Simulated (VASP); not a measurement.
WO3:

```
W O
1.0
     5.30310    0.00000    0.00000
     0.00000    5.30310    0.00000
     0.00000    0.00000    3.93480
W O
2 6
Cartesian
  0.0000 2.6515 0.2613
  2.6515 0.0000 3.6735
  0.0000 2.6515 1.9910
  2.6515 0.0000 1.9438
  1.3258 1.3258 0.0000
  3.9773 1.3258 0.0000
  3.9773 3.9773 0.0000
  1.3258 3.9773 0.0000
```

```yaml
Program: VASP 6.6.1
Task: relaxation of cell and atoms
Functional: PBEsol
Dispersion: rVV10
Potentials_or_basis: VASP PAW PBE potentials, release 64 (W_sv, O)
Cutoff: 600 eV
k_mesh: 5 × 5 × 7
Occupations: fermi-dirac, width 0.05 eV
Spin: no spin polarisation
```

At the start: pressure 4.0 GPa; volume 13.83 Å³/atom.

How do energy, volume and symmetry change on relaxing?

Over 14 steps the energy falls by 7.7 meV/atom and the volume is 13.89 Å³/atom (+0.4 %); space group P4/nmm (No. 129, to 0.05 Å).

Step by step:
```
step  energy change (eV)  largest force (eV/Å)  pressure (GPa)  volume (Å³)
   1              0.0000                1.4347            3.97       110.66
   2              0.5125                2.5392          -11.12       116.23
   3             -0.0482                0.0982           -0.06       111.76
   4             -0.0485                0.1118            0.19       111.68
   5             -0.0485                0.1340            0.27       111.66
   6             -0.0542                0.2160           -1.34       112.14
   7             -0.0549                0.1638           -0.96       112.02
   8             -0.0609                0.0883           -0.18       111.25
   9             -0.0612                0.0708            0.02       111.06
  10             -0.0611                0.1049           -0.12       111.10
  11             -0.0613                0.0444           -0.03       111.08
  12             -0.0615                0.0207            0.05       111.06
  13             -0.0616                0.0138            0.16       111.04
  14             -0.0617                0.0093            0.00       111.12
```

Final structure:
```yaml
crystal:
  lattice:
    - [5.33244, 0.00000, 0.00000]
    - [0.00000, 5.33244, 0.00000]
    - [0.00000, 0.00000, 3.90798]
  atoms:
    - { symbol: W, position: [0.00000, 0.50000, 0.05929] }
    - { symbol: W, position: [0.50000, 0.00000, 0.94071] }
    - { symbol: O, position: [0.00000, 0.50000, 0.51282] }
    - { symbol: O, position: [0.50000, 0.00000, 0.48718] }
    - { symbol: O, position: [0.25000, 0.25000, 0.00000] }
    - { symbol: O, position: [0.75000, 0.25000, 0.00000] }
    - { symbol: O, position: [0.75000, 0.75000, 0.00000] }
    - { symbol: O, position: [0.25000, 0.75000, 0.00000] }
```

Caveat: the PAW data sets were made with another functional, which shifts forces and pressure a little.

Cost: the VASP run behind this (8 atoms in its input) took 12 min of wall time on one MPI rank of Intel Xeon 6975P-C (Granite Rapids). Launch command: `mpirun -np 1 vasp_std > vasp.out`. The host was shared, so the time is rough.
